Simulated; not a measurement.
# Electric field gradients in MgBr₂

The cell is a Materials Project structure (computed, not necessarily an observed phase), its atoms then relaxed with PBE in this cell.

```xyz
3
Lattice="3.8575 0.0000 0.0000 -1.9287 3.3407 0.0000 0.0000 0.0000 6.4019" Properties=species:S:1:pos:R:3 pbc="T T T"
Mg    0.0000    0.0000    0.0000
Br    0.0000    2.2271    1.5038
Br    1.9287    1.1136    4.8981
```

Sites (sets of like atoms) are named by element and the number of their first atom in this list.

Level of theory: DFT, PBE, plane waves and PAW, scalar-relativistic, 420 eV cutoff, Γ-centred 10×10×5 k-points, Fermi–Dirac smearing 0.01 eV.

Conventions: |V_zz| ≥ |V_yy| ≥ |V_xx|, η = (V_xx − V_yy)/V_zz, C_Q = eQV_zz/h.

Mg-25: I = 5/2, Q = 199.4 mb; Br-79: I = 3/2, Q = 308.7 mb. Q values from Pyykkö, Mol. Phys. 116, 1328 (2018).

Problem. What field gradients does the calculation give at each kind of site?

Solution. 

```json
{"site": "Mg", "atoms (order as listed)": "1", "first shell": "6 Br at 2.69 Å", "V_xx, V_yy, V_zz (10²¹ V/m²)": "-0.077, -0.077, 0.15", "η": "0.00", "C_Q (MHz)": "0.739"}
{"site": "Br", "atoms (order as listed)": "2, 3", "first shell": "3 Mg at 2.69 Å", "V_xx, V_yy, V_zz (10²¹ V/m²)": "1.84, 1.84, -3.69", "η": "0.00", "C_Q (MHz)": "-27.5"}
```

An axis of threefold or higher order runs through Mg and Br, so V_zz lies along it and η is zero.

The relaxation (3 steps) took 12 s of wall time (12 s of CPU time) and 0.39 GiB at its peak, on 1 thread of Arm Neoverse V2 (aarch64; 8 cores open to the job, memory cap 3.0 GiB, no GPU), a shared host with a load of 0.3 a core.
